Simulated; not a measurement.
Crystal: MnPd.

```
Pd Mn
1.0
     2.87700    0.00000    0.00000
     0.00000    2.87700    0.00000
     0.00000    0.00000    3.58500
Pd Mn
1 1
Direct
  0.50000 0.50000 0.50000
  0.00000 0.00000 0.00000
```

```yaml
Program: an electronic-structure code
Task: single point
Functional: PBE
Potentials_or_basis: built-in PAW
Cutoff: "420 eV (not typed: the program's choice for these potentials)"
k_mesh: 9 × 9 × 8
Occupations: fermi-dirac, width 0.05 eV
Spin: collinear spin, ferromagnetic start
Starting_moments: "[0.0, 4.0] μB"
```

On this cell: pressure 3.1 GPa; largest force under 0.003 eV/Å; net moment 4.38 μB per cell; site moments Pd +0.36; Mn +3.91 μB; band gap on the k mesh none (metal or under the smearing width).

The same run follows on a disturbed copy (atoms moved at random, drawn with an rms of 0.05 Å):

```
Pd Mn
1.0
     2.87700    0.00000    0.00000
     0.00000    2.87700    0.00000
     0.00000    0.00000    3.58500
Pd Mn
1 1
Direct
  0.50194 0.51187 0.49438
  0.00659 0.00600 0.99254
```

Task: What changes?

Result: The energy (extrapolated to zero smearing) moves by +0.5 meV/atom; pressure 3.1 GPa; largest force 0.095 eV/Å; net moment 4.38 μB per cell; site moments Pd +0.36; Mn +3.90 μB; band gap on the k mesh none (metal or under the smearing width).

Forces on the atoms (eV/Å):
```
Pd   0.053 -0.067 -0.041
Mn  -0.053  0.067  0.041
```

Stress tensor (GPa, compression positive):
```
 4.76 -0.01 -0.01
-0.01  4.76  0.01
-0.01  0.01 -0.23
```

Time and hardware: of two timed runs behind this (PBE single point; inputs of 2 atoms), the shorter needed 17 s of wall time and the longer 1.9 min, on one thread of Intel Xeon at 2.3 GHz. Launch command: `dft run input.yaml --threads 1 --pin off --max-ram 3584MiB --backend cpu --events-out ev --progress --plain --runs-dir out`. The hosts were shared with other jobs. The program was a development build.
